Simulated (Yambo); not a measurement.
# TiSe2 (P-3m1) in Yambo: further runs, part 3 of 3

Yambo 5.3.0.

## 4. Optical spectrum by the Bethe-Salpeter equation, PBEsol

The COD entry that gives the cell may itself be a prediction, so a difference from it is no test against experiment.

bse2.in reads:

```
optics
bse
bss
rim_cut
em1s
RandQpts= 1000000
RandGvec= 50 RL
Chimod= "HARTREE"
% BndsRnXs
 1 | 47 |
%
NGsBlkXs= 5 Ry
% LongDrXs
 1 | 0 | 0 |
%
BSKmod= "SEX"
BSEmod= "retarded"
BSSmod= "d"
% BSEQptR
 1 | 1 |
%
% BSEBands
 18 | 25 |
%
BSENGexx= 20 Ry
BSENGBlk= 5 Ry
% BEnRange
 0 | 20 | eV
%
% BDmRange
 0.1 | 0.1 | eV
%
BEnSteps= 200
% BLongDir
 1 | 0 | 0 |
%
BSEprop= "abs"
WRbsWF
```

scf.in reads:

```
&CONTROL
  calculation = 'scf'
  prefix = 'pwscf'
  outdir = './tmp'
  pseudo_dir = './pseudo'
/
&SYSTEM
  ibrav = 0
  nat = 3
  ntyp = 2
  ecutwfc = 86
  nbnd = 31
  occupations = 'smearing'
  smearing = 'fd'
  degauss = 0.00367493
  force_symmorphic = .true.
/
&ELECTRONS
  conv_thr = 6d-10
  electron_maxstep = 120
  mixing_beta = 0.5
/
ATOMIC_SPECIES
Se    78.9710 Se.upf
Ti    47.8670 Ti.upf
CELL_PARAMETERS angstrom
   3.5360000000    0.0000000000    0.0000000000
  -1.7680000000    3.0622658278    0.0000000000
   0.0000000000    0.0000000000    6.0040000000
ATOMIC_POSITIONS crystal
Se     0.6666666667    0.3333333333    0.7448000000
Se     0.3333333333    0.6666666667    0.2552000000
Ti     0.0000000000    0.0000000000    0.0000000000
K_POINTS automatic
12 12 6 0 0 0
```

nscf.in reads:

```
&CONTROL
  calculation = 'nscf'
  prefix = 'pwscf'
  outdir = './tmp'
  pseudo_dir = './pseudo'
/
&SYSTEM
  ibrav = 0
  nat = 3
  ntyp = 2
  ecutwfc = 86
  nbnd = 102
  occupations = 'smearing'
  smearing = 'fd'
  degauss = 0.00367493
  force_symmorphic = .true.
/
&ELECTRONS
  conv_thr = 1d-08
  diago_full_acc = .true.
  diago_thr_init = 1d-06
/
ATOMIC_SPECIES
Se    78.9710 Se.upf
Ti    47.8670 Ti.upf
CELL_PARAMETERS angstrom
   3.5360000000    0.0000000000    0.0000000000
  -1.7680000000    3.0622658278    0.0000000000
   0.0000000000    0.0000000000    6.0040000000
ATOMIC_POSITIONS crystal
Se     0.6666666667    0.3333333333    0.7448000000
Se     0.3333333333    0.6666666667    0.2552000000
Ti     0.0000000000    0.0000000000    0.0000000000
K_POINTS automatic
3 3 2 0 0 0
```

Potentials or basis: PseudoDojo 0.4.1 SR PBEsol standard.

Run with:

```
$ OMP_NUM_THREADS=1 pw.x -in scf.in > scf.out
$ OMP_NUM_THREADS=1 pw.x -in nscf.in > nscf.out
$ cd tmp/pwscf.save; p2y; mv SAVE ../..; cd ../..
$ OMP_NUM_THREADS=1 yambo
$ mkdir -p bse2; ln -s $PWD/g0w00/ndb.RIM bse2/
$ OMP_NUM_THREADS=1 yambo -F bse2.in -J bse2 -C bse2_out
$ OMP_NUM_THREADS=1 ypp -J bse2 -C bse2_out -e s -b 1
```

Yambo's report:

```text
[... sections 02.01 to 02.04 as in the set-up run ...]

  [02.05] Energies & Occupations
  ==============================

  [X] === General ===
  [X] Electronic Temperature                        :  0.258606E-1   300.100    [eV K]
  [X] Bosonic    Temperature                        :  0.258606E-1   300.100    [eV K]
  [X] Finite Temperature mode                       : yes
  [X] El. density                                   :  0.67679E+24 [cm-3]
  [X] Fermi Level                                   :  10.07944 [eV]

  [X] === Gaps and Widths ===
  [X] Conduction Band Min                           :  10.07944 [eV]
  [X] Valence Band Max                              :  10.07944 [eV]
  [X] Filled Bands                                  :  19
  [X] Metallic Bands                                :  20  23
  [X] Empty Bands                                   :   24  102

  [X] === Metallic Characters ===
  [X] N of el / N of met el                         :  44.00000   4.62391
  [X] Average metallic occ.                         :  0.288994

  [WARNING] [X] Metallic system

 [03] Transferred momenta grid and indexing
 ==========================================

 [BZ sampling] Q-grid is User defined and/or read from the database

 IBZ Q-points                                      :   6
 BZ  Q-points                                      :  18

 K/Q-points units:
 rlu = crystal or reduced units; cc = cartesian coordinates; iku = interal k-units

 Q [1]          [rlu]:  0.000000  0.000000  0.000000
 Q [2]          [rlu]:  0.000000  0.000000 -0.500000
 Q [3]          [rlu]:  0.84636E-17  0.33333       0.0000
 Q [4]          [rlu]:  0.84636E-17  0.33333     -0.50000
 Q [5]          [rlu]:  0.333333  0.333333  0.000000
 Q [6]          [rlu]:  0.333333  0.333333 -0.500000

  [03.01] X + BSE indexes
  =======================

   [03.01.01] Sigma indexes
   ========================

   [WR./SAVE//ndb.kindx]-----------------------------------------------------------
    Fragmentation                                    : no
    Polarization last K ( bz)                        :  18
    Polarization last K (ibz)                        :   6
    QP states                                        :   1   6
    X grid is uniform                                : yes
    Grids (string)                                   :  X B S
    Grids (int-vector)                               :  1  1  0  1

 [04] Coloumb potential Random Integration (RIM)
 ===============================================

 Summary of Coulomb integrals for non-metallic bands |Q|[au] RIM/Bare

 Q [1] 0.100000E-4 0.985768 * Q [2] 0.276892 0.975297
 Q [3] 0.361924 1.092552 * Q [4] 0.455695 1.048478
 Q [5] 0.626870 1.032647 * Q [6] 0.685299 1.024914

 [WARNING] [Xs] User bands 1-47 break level degeneracy

 [WARNING] [BS] User bands 18-25 break level degeneracy

 [05] Dipoles
 ============

  [05.01] Setup: observables and procedures
  =========================================

  [WARNING] [x,Vnl] slows the Dipoles computation. To neglect it rename the ns.kb_pp file
  [WF-Oscillators/G space/Transverse up loader] Normalization (few states)  min/max  :  0.29493E-17   1.0000

  [WR./bse2//ndb.dipoles]---------------------------------------------------------
   Brillouin Zone Q/K grids (IBZ/BZ)                :   6  18   6  18
   RL vectors                                       :   7235 [WF]
   Fragmentation                                    : yes
   Electronic Temperature                           :  300.1000 [K]
[... 61 lines left out ...]

 [07] Bethe Salpeter Equation driver
 ===================================

  [07.01] Bethe Salpeter Equation @q1
  ===================================

   [07.01.01] Transition pre-analysis @q1
   ======================================

   [07.01.02] Transition Groups build-up @q1
   =========================================

   [BSK] Transition groups (total):   6
   [BSK] Size (resonant):  302
   [BSK]         (total):  302
   [BSK] N. of matrices :  1

   [07.01.03] Loading Dipoles @q1
   ==============================

   [07.01.04] Independent Particles properties @q1
   ===============================================

   [WARNING] The system is a metal but Drude term not included.

   [07.01.05] BSE Kernel @q1 (Resonant CORRRELATION EXCHANGE)
   ==========================================================

   [BSE] Exchange components :   677
   [BSE] Correlation components :    99   549

    [07.01.05.01] Screened interaction header I/O
    =============================================

    [07.01.05.02] Main kernel loop
    ==============================

    [WR./bse2//ndb.BS_Q1_CPU_0]-----------------------------------------------------
     Brillouin Zone Q/K grids (IBZ/BZ)                :   6  18   6  18
     RL vectors                                       :   7235 [WF]
     Coulomb cutoff potential                         : none
     Parallel CPUs
     Parallel Roles
     Fragmentation                                    : no
     BS kernel          wavefunctions                 : Perdew, Burke & Ernzerhof SOL(X)+Perdew, Burke & Ernzerhof SOL(C)
     Static diel. fun.  energies                      : Perdew, Burke & Ernzerhof SOL(X)+Perdew, Burke & Ernzerhof SOL(C)
     wavefunctions                                    : Perdew, Burke & Ernzerhof SOL(X)+Perdew, Burke & Ernzerhof SOL(C)
     [K] Identifier                                   :   579
     [K] Dimension                                    :  302
     [K] Bands                                        :  18  25
     [K] Exchange                                     : yes [res]
     [K] Correlation                                  : yes [res]
     [K] Kernel`s coupling                            : no
     [K] Exchange                                     : no [cpl]
     [K] Correlation                                  : no [cpl]
     [K] W interaction is bare                        : no
     [K] ALDA kernel in R-space                       : no
     [K] RL vectors                                   :   677 [exchange]
     [K] RL vectors                                   :   99 [correlation]
     [K] E/h energy range                             : -1.000000 -1.000000 [eV]
     [K] Coupling range                               :  100.0000  100.0000 [o/o]
     [W] Interaction is diagonal                      : no
     [W] Matrix size                                  :   99
     [W] Bands                                        :    1   47
     [W] e/h energy range                             : -1.000000 -1.000000 [eV]
     [W] Poles                                        :  100.0000 [o/o]
     [W] RL vectors in the sum                        :   7235
     [W] [r,Vnl] included                             : yes
     [W] Field direction                              :  0.100000E-4   0.00000      0.00000
     [W] Coulomb Cutoff                               : none
     [W] Hxc Kernel                                   : HARTREE
     [RIM] RL components                              :   55 [col]
     [RIM] Random points                              :  1000000 [col]
     [SOC] Perturbative SOC                           : no
     [K] Kernel long-range exchange                   : BAR

    [07.01.05.03] Wave-Function Phases
    ==================================

    [BSE] WF phases found       :  48.95833 [o/o]

   [07.01.06] BSE solver(s) @q1
   ============================

   [07.01.07] Diago Solver @q1
   ===========================

   [WR./bse2//ndb.BS_diago_Q1]-----------------------------------------------------
    BS kernel          energies                      : Perdew, Burke & Ernzerhof SOL(X)+Perdew, Burke & Ernzerhof SOL(C)
    [K] Identifier                                   :   579
    [K] Dimension                                    :  302
    [K] Bands                                        :  18  25
    [K] Exchange                                     : yes [res]
    [K] Correlation                                  : yes [res]
    [K] Kernel`s coupling                            : no
    [K] Exchange                                     : no [cpl]
    [K] Correlation                                  : no [cpl]
    [K] W interaction is bare                        : no
    [K] ALDA kernel in R-space                       : no
    [K] RL vectors                                   :   677 [exchange]
    [K] RL vectors                                   :   99 [correlation]
    [K] E/h energy range                             : -1.000000 -1.000000 [eV]
    [K] Coupling range                               :  100.0000  100.0000 [o/o]
    [W] Interaction is diagonal                      : no
    [W] Matrix size                                  :   99
    [W] Bands                                        :    1   47
    [W] e/h energy range                             : -1.000000 -1.000000 [eV]
    [W] Poles                                        :  100.0000 [o/o]
    [W] RL vectors in the sum                        :   7235
    [W] [r,Vnl] included                             : yes
    [W] Field direction                              :  0.100000E-4   0.00000      0.00000
    [W] Coulomb Cutoff                               : none
    [W] Hxc Kernel                                   : HARTREE
    [RIM] RL components                              :   55 [col]
    [RIM] Random points                              :  1000000 [col]
    [SOC] Perturbative SOC                           : no
    [K] Kernel long-range exchange                   : BAR
    [BSS] Eigenstates included                       : yes
    [BSS] Field direction                            :  0.100000E-4   0.00000      0.00000
    [BSS] Eigenstates computed                       :  302
    [BSS] Number of BSE matrices                     :  1
```

Run time: 4.1 min. Hardware: 1 thread of Arm Neoverse V2, shared host; peak memory 0.3 GiB.

What came out:

* Band gap on the k mesh, mean-field level: none (metal or under the smearing width)

Dielectric function (along the field direction of the input):
| energy (eV) | real part | imaginary part |
| --- | --- | --- |
| 0.30 | 25.92 | 3.37 |
| 1.31 | 31.75 | 101.27 |
| 2.31 | 1.98 | 9.23 |
| 3.32 | -3.97 | 2.52 |
| 4.42 | -4.52 | 1.20 |
| 5.43 | -1.61 | 1.36 |
| 6.43 | -1.05 | 0.10 |
| 7.54 | -0.34 | 0.04 |
| 8.54 | 0.00 | 0.03 |
| 9.55 | 0.22 | 0.02 |
| 10.65 | 0.38 | 0.01 |
| 11.66 | 0.49 | 0.01 |
| 12.66 | 0.57 | 0.01 |
| 13.77 | 0.64 | 0.01 |
| 14.77 | 0.69 | 0.00 |
| 15.78 | 0.73 | 0.00 |
| 16.88 | 0.76 | 0.00 |
| 17.89 | 0.79 | 0.00 |
| 18.89 | 0.81 | 0.00 |
| 20.00 | 0.83 | 0.00 |

Caveat: the k mesh is coarse (spacing up to 0.68 Å⁻¹), so the values aren't converged; the intraband (Drude) term of the metal is left out; the ground state has no gap, which makes the many-body step unreliable; the transitions start from uncorrected Kohn-Sham levels, so peaks lie too low; exciton energies and binding change strongly with the k mesh and aren't converged on this one; spectra need much finer meshes, so this one isn't converged.

## 5. Summary

```tsv
task	random integration of the Coulomb term	direction of the field or of q to 0	states corrected	frequency dependence of W	terminator of the band sum in the self-energy	gap on the mesh (eV)
G0W0 quasiparticle levels	yes	x + y + z	Γ and the k points of the band edges	plasmon pole	Bruneval-Gonze	none
optical spectrum	-	x	-	-	-	none
optical spectrum by the Bethe-Salpeter equation	yes	x	-	-	-	-
```

Alike in all rows: level PBEsol; potentials or basis PseudoDojo 0.4.1 SR PBEsol standard; no spin polarisation; cell as given; k mesh 3 × 3 × 2; cutoff (eV) 1170; smearing fermi-dirac 0.05 eV; the mesh is coarse, so values aren't converged.

Caveats: all runs use coarse meshes; the ground state has no gap, which makes the many-body step unreliable; the intraband (Drude) term of the metal is left out (some runs); spectra need much finer meshes, so this one isn't converged (some runs); the potentials hold a filled d shell without the s and p states of that shell, which can shift GW gaps by tenths of an eV, either way (some runs); the plasmon-pole model is rough for a metal (some runs); the screening block or the number of bands is too small for a converged GW gap (some runs).

Total energies depend on the potentials used, so only differences within one code and one set of settings carry meaning.
